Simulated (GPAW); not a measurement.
# Fe (Fmmm) in GPAW: equation of state with r2SCAN

Aim: the equation of state of Fe with r2SCAN.

Everything below comes from runs of GPAW 26.7.0. Logs are shortened: lines on timing, memory, paths and dates and some standing lists are left out, and cuts for length are marked. The log counts tension as positive stress, the text compression.

## 1. Starting point

Symmetry: Fmmm, No. 69, orthorhombic system. The conventional cell has a = 2.997 Å, b = 3.883 Å, c = 3.930 Å, α = 90.00°, β = 90.00°, γ = 90.00°. Around Fe (site symmetry mmm) lie 12 Fe at 2.45 to 2.76 Å.

## 2. Equation of state, r2SCAN, collinear spin, ferromagnetic start

Input file run.py:

```python
from ase import Atoms
from ase.eos import EquationOfState
from ase.io import Trajectory
from ase.units import GPa
from ase.parallel import parprint
from gpaw import GPAW, PW

atoms = Atoms(['Fe'],
              cell=[[0.0, 1.9417396906, 1.9651051623],
                    [1.4984397099, 0.0, 1.9651051623],
                    [1.4984397099, 1.9417396906, 0.0]],
              scaled_positions=[[0.0, 0.0, 0.0]],
              pbc=True)
atoms.set_initial_magnetic_moments([3.0])

traj = Trajectory('eos.traj', 'w')
volumes, energies = [], []
for x in [0.94, 0.96, 0.98, 1.0, 1.02, 1.04, 1.06]:
    a = atoms.copy()
    a.set_cell(atoms.cell * x**(1 / 3), scale_atoms=True)
    calc = GPAW(mode=PW(600),
                xc='MGGA_X_R2SCAN+MGGA_C_R2SCAN',
                kpts={'size': (10, 10, 10), 'gamma': True},
                occupations={'name': 'fermi-dirac', 'width': 0.05},
                nbands=12,
                convergence={'density': 1e-05, 'energy': 1e-05},
                maxiter=150,
                txt=f'eos-{x:.2f}.txt')
    a.calc = calc
    energies.append(a.get_potential_energy(force_consistent=True))
    volumes.append(a.get_volume())
    p = -a.get_stress()[:3].mean() / GPa
    calc.write(f'eos-{x:.2f}.gpw')
    traj.write(a)
    parprint(f'{x:.2f} {volumes[-1]:10.4f} A^3 {energies[-1]:14.6f} eV {p:9.3f} GPa', flush=True)

v0, e0, B = EquationOfState(volumes, energies, eos='birchmurnaghan').fit()
parprint(f'V0 = {v0:.4f} A^3, E0 = {e0:.6f} eV, B0 = {B / GPa:.2f} GPa')
```

Potentials or basis: GPAW PAW data sets (gpaw-data 1.2.1), pw.

Started as:

```sh
> OMP_NUM_THREADS=1 mpirun -n 4 gpaw python run.py
```

The log of the run:

```text
__  _  _
 | _ |_)|_||  |
 |__||  | ||/\| - 26.7.0

Input parameters:
  mode=PW(ecut=600.0),
  convergence={'density': 1e-05, 'energy': 1e-05},
  kpts=MonkhorstPack(size=(10, 10, 10), gamma=True),
  maxiter=150,
  nbands=12,
  occupations=Occupations(name='fermi-dirac', width=0.05),
  xc=XC(name='MGGA_X_R2SCAN+MGGA_C_R2SCAN')

Diagonalizing LCAO Hamiltonian
Converting LCAO to pw mode

       Fe

Atoms  # Å, Bohr magnetons
|   | symbol |        x |        y |        z |    initial magnetic moments |
|---|--------|----------|----------|----------|-----------------------------|
| 0 |     Fe | 0.000000 | 0.000000 | 0.000000 | ( 0.0000,  0.0000,  3.0000) |

Unit cell  # Å
| periodic |        x |        y |        z |  lengths |    angles |
|----------|----------|----------|----------|----------|-----------|
|      yes | 0.000000 | 1.902101 | 1.924990 | 2.706210 | 68.256930 |
|      yes | 1.467851 | 0.000000 | 1.924990 | 2.420779 | 56.189817 |
|      yes | 1.467851 | 1.902101 | 0.000000 | 2.402618 | 55.553253 |

Number of symmetries: 8
Symmetry operations  # r_c * U_cc + t_c -> r_c
|   | kind |            matrix            |
|---|------|------------------------------|
| 0 |  σ   |  1, 0, 0,  1, 0,-1,  1,-1, 0 |
| 1 |  E   |  1, 0, 0,  0, 1, 0,  0, 0, 1 |
| 2 |  C2  |  0, 1,-1,  1, 0,-1,  0, 0,-1 |
| 3 |  σ   |  0, 1,-1,  0, 1, 0, -1, 1, 0 |
| 4 |  C2  |  0,-1, 1,  0,-1, 0,  1,-1, 0 |
| 5 |  σ   |  0,-1, 1, -1, 0, 1,  0, 0, 1 |
| 6 |  i   | -1, 0, 0,  0,-1, 0,  0, 0,-1 |
| 7 |  C2  | -1, 0, 0, -1, 0, 1, -1, 1, 0 |

BZ-sampling:
  Number of BZ points: 1000
  Number of IBZ points: 171

  Monkhorst-Pack size: [10, 10, 10]
  Monkhorst-Pack shift: [0.05, 0.05, 0.05]

K-points  # in reciprocal-cell coordinates
|     |                                coordinates |     weight |
|-----|--------------------------------------------|------------|
|   0 | (  0.00000000,   0.00000000,   0.00000000) | 0.00100000 |
|   1 | (  0.00000000,   0.10000000,   0.10000000) | 0.00200000 |
|   2 | (  0.00000000,   0.20000000,   0.20000000) | 0.00200000 |
|   3 | (  0.00000000,   0.30000000,   0.30000000) | 0.00200000 |
|   4 | (  0.00000000,   0.40000000,   0.40000000) | 0.00200000 |
|   5 | (  0.00000000,   0.50000000,   0.50000000) | 0.00100000 |
|   6 | (  0.10000000,  -0.40000000,   0.50000000) | 0.00200000 |
|   7 | (  0.10000000,   0.00000000,   0.10000000) | 0.00200000 |
|   8 | (  0.10000000,   0.10000000,   0.00000000) | 0.00200000 |
|   9 | (  0.10000000,   0.10000000,   0.10000000) | 0.00800000 |
| ... |                                            |            |
| 170 | (  0.50000000,   0.50000000,   0.50000000) | 0.00400000 |

Plane wave coefficients: 373
Cutoff: 600.0 eV

Spin-components: 2 (collinear spins)
Bands:           12
Projectors:      6
Spin-degeneracy: 1
Datatype:        complex128

Parallelization:
  kpt:    4
  domain: 1
  band:   1

Density:
  Valence electrons: 8.0
  Components: 2
  Grid points: [16 16 16]
  Charge: 0.0  # |e|

Potential:
  Grid points: [16 16 16]

species:
  Fe:
    name:    Iron
    Z:       26.0
    valence: 8
    core:    18
    charge:  0.0  # [|e|]
    compensation charges:
      type: gauss
      rc: 0.33  # [Å]
      lmax: 2
    cutoffs:
      filter: 2.06  # [Å]
      core: 2.67  # [Å]
    projectors
    | kind |    occ | energy [eV] | rcut [Å] |
    |------|--------|-------------|----------|
    |   4s |  2.000 |      -5.291 |    1.164 |
    |   4p |  0.000 |      -1.326 |    1.058 |
    |   3d |  6.000 |      -7.505 |    1.058 |
    |    s |        |      21.920 |    1.164 |
    |    p |        |      25.885 |    1.058 |
    |    d |        |      19.706 |    1.058 |

    Using partial waves for Fe as LCAO basis

Reference energy: -34619.454600  # eV

eigensolver:
  PPCG
  Converge bands: occupied
  niter=2

density mixing:
  MSR1-Mixer
  Pratt-step length: 0.05
  Maximum mixing coefficient: 0.75
  Old densities: 10
  SVD Regularization: 0.005
  Good broyden scale: 1.0
  Trust region scale: 1.0
  Backstep threshold: 4.0
  History deletion threshold: 6.0
  Fourier metric: weight=20.0, sigma=0.015

occupation numbers:
  Fermi-Dirac:
    width: 0.0500  # eV

poisson solver:
  ecut: 4800.0  # eV

xc functional:
  name: MGGA_X_R2SCAN+MGGA_C_R2SCAN with 2 nearest neighbor stencil

convergence criteria:
- Maximum integral of absolute [dens]ity change: 1e-05 electrons / valence electron
- Maximum [total energy] change in last 3 cyles: 1e-05 eV / valence electron
- Maximum integral of absolute [eigenst]ate change: 4e-08 eV^2 / valence electron
maximum number of iterations: 150

SCF iterations
|iter     | |      energy | eigst |  dens |  magmom |
|---------|-|-------------|-------|-------|---------|
|iter:   1| |  -13.459087 | +0.12 |       |  +3.0053|
|iter:   2| |  -14.032268 | -0.93 | -1.07 |  +2.9892|
|iter:   3| |  -14.099645 | -2.32 | -1.09 |  +2.9253|
|iter:   4| |  -14.214661 | -2.31 | -1.18 |  +2.8127|
|iter:   5| |  -14.297207 | -2.41 | -1.32 |  +2.6987|
|iter:   6| |  -14.338292 | -2.26 | -1.45 |  +2.5807|
|iter:   7| |  -14.344153 | -3.42 | -1.89 |  +2.5129|
|iter:   8| |  -14.343733 | -4.22 | -2.45 |  +2.5070|
|iter:   9| |  -14.343803 | -4.86 | -2.71 |  +2.4969|
|iter:  10| |  -14.343820 | -5.51 | -3.20 |  +2.5021|
|iter:  11| |  -14.343860c| -5.47 | -3.11 |  +2.5009|
|iter:  12| |  -14.343880c| -6.38 | -3.42 |  +2.5054|
|iter:  13| |  -14.343879c| -6.94 | -4.09 |  +2.5055|
|iter:  14| |  -14.343878c| -7.72c| -4.45 |  +2.5056|
|iter:  15| |  -14.343877c| -7.89c| -4.80 |  +2.5055|
|iter:  16| |  -14.343877c| -8.50c| -5.33c|  +2.5055|

Converged in 16 steps
Energy contributions relative to reference atoms: (reference = -34619.454600)

Energy contributions:
  Kinetic:          17.216432
  Coulomb:         -14.042293
  Zero:              0.041199
  External:          0.000000
  Xc:              -17.555926
  Entropy:          -0.006579
  Spinorbit:         0.000000
  ----------------------------
  Free energy:     -14.347167
  Extrapolated:    -14.343877

dipole moment: (-7.169702, -9.290795, -9.402593)  # |e|*Ang

Total magnetic moment: (0.000000, 0.000000, 2.505518)

Local magnetic moments
|        x |        y |        z |
|----------|----------|----------|
| 0.000000 | 0.000000 | 2.630566 |  # Fe   0

Fermi level: 10.802
Eigenvalues  # (at kpt = [0.000, 0.000, 0.000])
| band index |      eig [eV] | occ [0-1] |      eig [eV] | occ [0-1] |
|------------|---------------|-----------|---------------|-----------|
|          0 |         1.797 |     1.000 |         1.109 |     1.000 |
|          1 |         7.686 |     1.000 |        10.700 |     0.885 |
|          2 |         7.740 |     1.000 |        10.914 |     0.095 |
|          3 |         8.085 |     1.000 |        11.558 |     0.000 |
|          4 |         8.922 |     1.000 |        13.054 |     0.000 |
|          5 |         9.354 |     1.000 |        13.888 |     0.000 |
|          6 |        35.967 |     0.000 |        35.625 |     0.000 |
|          7 |        35.985 |     0.000 |        37.455 |     0.000 |
|          8 |        35.992 |     0.000 |        37.636 |     0.000 |
|          9 |        36.231 |     0.000 |        37.700 |     0.000 |
|         10 |        37.795 |     0.000 |        37.897 |     0.000 |
|         11 |        38.101 |     0.000 |        38.072 |     0.000 |

No gap
No difference between direct/indirect transitions

Stress tensor  # eV/Ang^3
|         x |         y |         z |
|-----------|-----------|-----------|
| -0.098518 | -0.000000 |  0.000000 |
| -0.000000 | -0.146200 |  0.000000 |
|  0.000000 |  0.000000 | -0.143881 |

# Writing to eos-0.94.gpw (mode='')
```

It took 3.4 min on 4 MPI ranks of Arm Neoverse V2, shared host; peak memory 0.56 GiB.

What came out:

- Equilibrium volume: 12.01 Å³/atom (rough: see the caveat)
- Bulk modulus at fixed shape and positions: 178 GPa (rough)

Energy against volume, from the lowest point:
```csv
volume (Å³/atom),energy (meV/atom)
10.749,79.82
10.978,52.54
11.207,30.85
11.435,15.22
11.664,5.12
11.893,0.03
12.121,0.00
```

Caveat: the fit is doubtful: noisy points or a state that changes with volume; the cell was scaled at fixed shape and fractional positions, which overstates the stiffness of a crystal with free parameters, most of all of layers and chains; the PAW data sets were made with another functional, which shifts forces and pressure a little.
